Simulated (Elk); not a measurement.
An Elk run on SrHg with settings drawn from a wide range, so not all are converged; totals and levels move with the basis, and no second program has checked them. Computed with DFT, PBEsol, all-electron APW+lo, Dirac cores, scalar-relativistic bands (Elk 11.2.3 with local patches). Elk's input is in atomic units.

Command: `OMP_NUM_THREADS=1 elk` The run took 35 s on 1 thread of Intel(R) Xeon(R) Platinum 8259CL CPU @ 2.50GHz (Skylake/Cascade Lake), on a shared host, peak memory 0.08 GiB.

```
tasks
  0
  110
  115

xctype
  22

rgkmax
  8.5

gmaxvr
  12

lmaxapw
  9

lmaxo
  8

lmaxi
  3

nrmtscf
  1.5

nempty
  6

epspot
  1e-07

epsengy
  1e-05

maxscl
  60

swidth
  0.004

stype
  3

lradstp
  2

mixtype
  3

hmaxvr
  4

tforce
  .false.

sppath
  './'

avec
  7.37285624022 0.00000000000 0.00000000000
  0.00000000000 7.37285624022 0.00000000000
  0.00000000000 0.00000000000 7.37285624022

atoms
  2
  'Sr.in'
  1
  0.500000000000 0.500000000000 0.500000000000   0.000 0.000 0.000
  'Hg.in'
  1
  0.000000000000 0.000000000000 0.000000000000   0.000 0.000 0.000

ngridk
  8 8 8
```

Muffin-tin radii in the species files: Hg 2.80, Sr 2.60 bohr.

The cell comes from COD entry 1523313, which wasn't checked; take it as a given geometry. The listed cell was then made from it by scaling, straining or moving an atom.

Spin–orbit coupling is left out, though it moves levels of the heavy atoms by tenths of an eV or more.

Task: What does the run give?

Result: It converged; total energy -22834.4409 Ha, charge error 0.0001 e; sphere charges Sr1 35.99, Hg2 78.99 e; gap none; Sr1 core levels 1s 15914.7, 2s 2150.0, 2p1/2 1956.6, 2p3/2 1888.3, 3s 327.7, 3p1/2 257.5, 3p3/2 247.0, 3d3/2 123.6, 3d5/2 121.8 eV below the Fermi level; 17 SCF iterations.
